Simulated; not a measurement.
NiSb2 (Pnnm) under several functionals

Plane-wave DFT with scalar-relativistic PAW potentials. The same structure was relaxed (cell and atoms, symmetry kept) in separate runs at each level. No spin polarisation.

Q: How do the levels PBE, PBEsol, r2SCAN compare?

A:
| level | cutoff (eV) | k mesh | V (Å³/atom) | a (Å) | b (Å) | c (Å) | B0 (GPa) |
| --- | --- | --- | --- | --- | --- | --- | --- |
| PBEsol | 420 | 8×6×10 | 20.637 | 5.150 | 6.275 | 3.831 | 100 |
| r2SCAN | 500 | 8×6×10 | 21.132 | 5.204 | 6.306 | 3.864 | – |
| PBE | 420 | 8×6×10 | 21.636 | 5.241 | 6.368 | 3.890 | – |

The usual order of volumes, PBEsol < PBE, holds here (20.637, 21.636 Å³/atom). As a rule PBEsol, built on the gradient expansion of slowly varying densities, lies between LDA and PBE; PBE's stronger gradient term for exchange weakens bonds. r2SCAN lies 2.3 % under PBE in volume.

Spin polarisation was left out, and a magnetic state may lie lower.

Time and hardware: 7 of the runs behind this (inputs of 6 atoms) needed 3.7 to 9 min of wall time each (median 4.2 min), on one thread of Arm Neoverse V1 or Arm Neoverse V2 (where recorded). Some hosts were shared, and the program was a development build.
